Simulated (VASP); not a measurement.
# ZnGa2O4 (Fd-3m) in VASP: settings compared, part 2 of 2

VASP 6.6.1. Earlier steps stand in the parts before.

**4. Relaxation of cell and atoms, LDA**

INCAR

```
SYSTEM = ZnGa2O4
PREC = Accurate
ENCUT = 600
EDIFF = 1E-6
ISMEAR = 0
SIGMA = 0.03
LREAL = .False.
LASPH = .True.
NELM = 80
ALGO = Normal
ISIF = 3
LWAVE = .False.
LCHARG = .False.
IBRION = 2
NSW = 90
EDIFFG = -0.01
KPAR = 4
```

KPOINTS

```
Automatic mesh
0
Gamma
  6 6 6
  0 0 0
```

POSCAR

```
ZnGa2O4
1.0
    0.0000000000      4.1711888808      4.1711888808
    4.1711888808      0.0000000000      4.1711888808
    4.1711888808      4.1711888808      0.0000000000
Zn Ga O
2 4 8
Direct
    0.5000000000      0.5000000000      0.5000000000
    0.7500000000      0.7500000000      0.7500000000
    0.1250000000      0.1250000000      0.6250000000
    0.1250000000      0.6250000000      0.1250000000
    0.6250000000      0.1250000000      0.1250000000
    0.1250000000      0.1250000000      0.1250000000
    0.8865055100      0.3404834700      0.8865055100
    0.3634944900      0.3634944900      0.9095165300
    0.3634944900      0.3634944900      0.3634944900
    0.9095165300      0.3634944900      0.3634944900
    0.8865055100      0.8865055100      0.8865055100
    0.3404834700      0.8865055100      0.8865055100
    0.3634944900      0.9095165300      0.3634944900
    0.8865055100      0.8865055100      0.3404834700
```

Potentials or basis: VASP PAW LDA potentials, release 64 (Zn, Ga_d, O).

On the command line:

```console
$ cat potpaw_LDA.64/Zn/POTCAR potpaw_LDA.64/Ga_d/POTCAR potpaw_LDA.64/O/POTCAR > POTCAR
$ mpirun -np 4 vasp_std > vasp.out
```

It took 7.3 min on 4 MPI ranks of Intel Xeon Platinum 8259CL at 2.50GHz (Skylake/Cascade Lake), shared host; peak memory 0.39 GiB.

Results (log left out):

```yaml
Free_energy: -90.3435 eV
Relaxed_volume: 10.08 Å³/atom
Relaxed_cell: a = 5.843 Å, b = 5.843 Å, c = 5.843 Å, α = 60.00°, β = 60.00°, γ = 60.00°
Space_group_after_relaxing_to_0.05_Å: Fd-3m (No. 227)
Energy_gained_by_relaxing: 4.9 meV/atom
Ionic_steps: 6
Pressure_after_relaxing: 0.1 GPa
Largest_force_after_relaxing: 0.004 eV/Å
Band_gap_on_the_k_mesh: 2.74 eV, indirect (least direct gap 2.94 eV)
```

Forces in eV/Å, atoms in the order of the input:
```
Zn   0.000  0.000  0.000
Zn   0.000  0.000  0.000
Ga   0.000  0.000  0.000
Ga   0.000  0.000  0.000
Ga   0.000  0.000  0.000
Ga   0.000  0.000  0.000
O    0.002 -0.002  0.002
O   -0.002 -0.002  0.002
O    0.002  0.002  0.002
O    0.002 -0.002 -0.002
O   -0.002 -0.002 -0.002
O   -0.002  0.002  0.002
O   -0.002  0.002 -0.002
O    0.002  0.002 -0.002
```

The path:
| step | energy change (eV) | largest force (eV/Å) | pressure (GPa) | volume (Å³) |
| --- | --- | --- | --- | --- |
| 1 | 0.0000 | 0.0254 | -5.34 | 145.15 |
| 2 | -0.0131 | 0.2633 | 5.29 | 138.00 |
| 3 | -0.0655 | 0.1477 | -0.05 | 141.31 |
| 4 | -0.0655 | 0.1503 | 0.10 | 141.24 |
| 5 | -0.0683 | 0.0380 | 0.13 | 141.04 |
| 6 | -0.0686 | 0.0037 | 0.05 | 141.08 |

Final structure:
```xyz
14
Lattice="0.0000 4.1319 4.1319 4.1319 0.0000 4.1319 4.1319 4.1319 0.0000" Properties=species:S:1:pos:R:3 pbc="T T T"
Zn    4.1319    4.1319    4.1319
Zn    6.1978    6.1978    6.1978
Ga    3.0989    3.0989    1.0330
Ga    3.0989    1.0330    3.0989
Ga    1.0330    3.0989    3.0989
Ga    1.0330    1.0330    1.0330
O     5.0732    7.3225    5.0732
O     5.2565    5.2565    3.0072
O     3.0072    3.0072    3.0072
O     3.0072    5.2565    5.2565
O     7.3225    7.3225    7.3225
O     7.3225    5.0732    5.0732
O     5.2565    3.0072    5.2565
O     5.0732    5.0732    7.3225
```

Levels at points of the mesh, in eV from the valence-band top:
```csv
k point,band 58,band 59,band 60,band 61,band 62,band 63,band 64,band 65,band 66,band 67
"(0.00, 0.00, 0.00)",-0.27,-0.27,-0.19,-0.19,-0.19,2.74,6.03,6.03,6.03,6.62
"(0.50, 0.00, 0.00)",-0.66,-0.30,-0.30,-0.05,-0.05,5.51,5.71,7.27,7.66,7.66
"(0.50, 0.50, 0.00)",-0.77,-0.30,-0.30,-0.22,-0.22,6.25,6.25,7.97,7.97,8.03
```

**5. Relaxation of cell and atoms, LDA**

This run uses another cell than the first one, of 10.08 Å³/atom, 0.972 times its volume.

Edit INCAR of step 4 so:

```diff
@@ -3,3 +3,3 @@
 ENCUT = 600
-EDIFF = 1E-6
+EDIFF = 1E-7
 ISMEAR = 0
@@ -15,3 +15,3 @@
 NSW = 90
-EDIFFG = -0.01
+EDIFFG = -0.005
 KPAR = 4
```

KPOINTS is that of step 4.

POSCAR

```
ZnGa2O4                                 
1.0
   -0.0000000000      4.1318880481      4.1318880481
    4.1318880481     -0.0000000000      4.1318880481
    4.1318880481      4.1318880481     -0.0000000000
  Zn              Ga              O             
     2     4     8
Direct
     0.5000000000000000    0.5000000000000000    0.5000000000000000
     0.7500000000000000    0.7500000000000000    0.7500000000000000
     0.1250000000000000    0.1250000000000000    0.6250000000000000
     0.1250000000000000    0.6250000000000000    0.1250000000000000
     0.6250000000000000    0.1250000000000000    0.1250000000000000
     0.1250000000000000    0.1250000000000000    0.1250000000000000
     0.8860950630515869    0.3417148108452390    0.8860950630515869
     0.3639049369484130    0.3639049369484130    0.9082851891547610
     0.3639049369484130    0.3639049369484130    0.3639049369484130
     0.9082851891547610    0.3639049369484130    0.3639049369484130
     0.8860950630515869    0.8860950630515869    0.8860950630515869
     0.3417148108452390    0.8860950630515869    0.8860950630515869
     0.3639049369484130    0.9082851891547610    0.3639049369484130
     0.8860950630515869    0.8860950630515869    0.3417148108452390
```

On the command line:

```console
$ cat potpaw_LDA.64/Zn/POTCAR potpaw_LDA.64/Ga_d/POTCAR potpaw_LDA.64/O/POTCAR > POTCAR
$ mpirun -np 4 vasp_std > vasp.out
```

Run time: 3.2 min. Hardware: 4 MPI ranks of Intel Xeon Platinum 8259CL at 2.50GHz (Skylake/Cascade Lake), shared host; peak memory 0.37 GiB.

The run converged. Its results:

```
Free energy                            : -90.3321 eV
Relaxed volume                         : 10.08 Å³/atom
Relaxed cell                           : a = 5.845 Å, b = 5.845 Å, c = 5.845 Å, α = 60.00°, β = 60.00°, γ = 60.00°
Space group after relaxing (to 0.05 Å) : Fd-3m (No. 227)
Energy gained by relaxing              : 0.0 meV/atom
Ionic steps                            : 3
Pressure after relaxing                : 0.0 GPa
Band gap on the k mesh                 : 2.74 eV, indirect (least direct gap 2.93 eV)
```

Forces on the atoms (eV/Å):
```
Zn   0.000  0.000  0.000
Zn   0.000  0.000  0.000
Ga   0.000  0.000  0.000
Ga   0.000  0.000  0.000
Ga   0.000  0.000  0.000
Ga   0.000  0.000  0.000
O   -0.002  0.002 -0.002
O    0.002  0.002 -0.002
O   -0.002 -0.002 -0.002
O   -0.002  0.002  0.002
O    0.002  0.002  0.002
O    0.002 -0.002 -0.002
O    0.002 -0.002  0.002
O   -0.002 -0.002  0.002
```

Final structure:
```
Zn Ga O
1.0
     0.00000    4.13276    4.13276
     4.13276    0.00000    4.13276
     4.13276    4.13276    0.00000
Zn Ga O
2 4 8
Direct
  0.50000 0.50000 0.50000
  0.75000 0.75000 0.75000
  0.12500 0.12500 0.62500
  0.12500 0.62500 0.12500
  0.62500 0.12500 0.12500
  0.12500 0.12500 0.12500
  0.88609 0.34173 0.88609
  0.36391 0.36391 0.90827
  0.36391 0.36391 0.36391
  0.90827 0.36391 0.36391
  0.88609 0.88609 0.88609
  0.34173 0.88609 0.88609
  0.36391 0.90827 0.36391
  0.88609 0.88609 0.34173
```

Levels at points of the mesh, in eV from the valence-band top:
```csv
k point,band 59,band 60,band 61,band 62,band 63,band 64,band 65,band 66
"(0.00, 0.00, 0.00)",-0.27,-0.19,-0.19,-0.19,2.74,6.03,6.03,6.03
"(0.50, 0.00, 0.00)",-0.30,-0.30,-0.05,-0.05,5.50,5.70,7.27,7.66
"(0.50, 0.50, 0.00)",-0.30,-0.30,-0.22,-0.22,6.24,6.24,7.96,7.96
```
